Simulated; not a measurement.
SrB6: band structure with LDA

**What was measured.**

From “Bulk Band Gaps in Divalent Hexaborides”, 2001, arxiv:cond-mat/0107429, for a bulk crystal of SrB6: band gap 1.15 ± 0.1 eV.

The system is SrB6.

```
Sr B
1.0
     4.19000    0.00000    0.00000
     0.00000    4.19000    0.00000
     0.00000    0.00000    4.19000
Sr B
1 6
Direct
  0.00000 0.00000 0.00000
  0.50000 0.79300 0.50000
  0.50000 0.20700 0.50000
  0.79300 0.50000 0.50000
  0.20700 0.50000 0.50000
  0.50000 0.50000 0.79300
  0.50000 0.50000 0.20700
```

```
Program             : unnamed code
Task                : band structure
Functional          : LDA
Potentials or basis : all-electron LAPW, scalar-relativistic
Cutoff              : 283 eV (chosen from the basis error)
Basis error allowed : 0.002 eV/atom
k mesh              : 6 × 6 × 6
Occupations         : fermi-dirac, width 0.05 eV
Spin                : no spin polarisation
```

```yaml
Pressure: -4.8 GPa
Largest_force: 0.750 eV/Å
Band_gap_on_the_k_mesh: 0.08 eV, direct
Band_gap_along_the_path: 0.08 eV, direct
```

Forces in eV/Å, atoms in the order of the input:
```
Sr   0.000  0.000  0.000
B    0.000  0.750  0.000
B    0.000 -0.750  0.000
B    0.750  0.000  0.000
B   -0.750  0.000  0.000
B    0.000  0.000  0.750
B    0.000  0.000 -0.750
```

Levels at the corners of the path, in eV from the valence-band top:
| point | band 25 | band 26 | band 27 | band 28 | band 29 | band 30 | band 31 | band 32 | band 33 | band 34 |
| --- | --- | --- | --- | --- | --- | --- | --- | --- | --- | --- |
| Γ | -4.81 | -4.81 | -0.34 | -0.34 | -0.34 | 3.07 | 3.07 | 3.07 | 4.15 | 4.15 |
| X | -4.36 | -2.02 | -2.02 | -1.45 | 0.00 | 0.08 | 3.74 | 3.74 | 4.54 | 5.16 |
| M | -4.52 | -2.56 | -2.56 | -1.17 | -1.17 | 3.55 | 3.55 | 5.28 | 5.36 | 5.91 |
| Γ | -4.81 | -4.81 | -0.34 | -0.34 | -0.34 | 3.07 | 3.07 | 3.07 | 4.15 | 4.15 |
| R | -3.60 | -3.60 | -0.86 | -0.86 | -0.86 | 5.13 | 5.46 | 6.85 | 6.85 | 6.85 |
| X | -4.36 | -2.02 | -2.02 | -1.45 | 0.00 | 0.08 | 3.74 | 3.74 | 4.54 | 5.16 |

Wall time 5.6 s on 4 threads of Arm Neoverse V1 (shared host), peak memory 0.36 GiB.

A measured gap of SrB6 is 1.15 eV (“Bulk Band Gaps in Divalent Hexaborides”, 2001, arxiv:cond-mat/0107429); the calculated 0.08 eV misses it by -1.07 eV. So large a miss can be the level of theory's own, or it may mean another phase, state or a wrong row. Spin-orbit coupling on Sr is left out. The value is that of LDA, without temperature or zero-point motion. Semilocal functionals fall short of measured gaps as a rule.
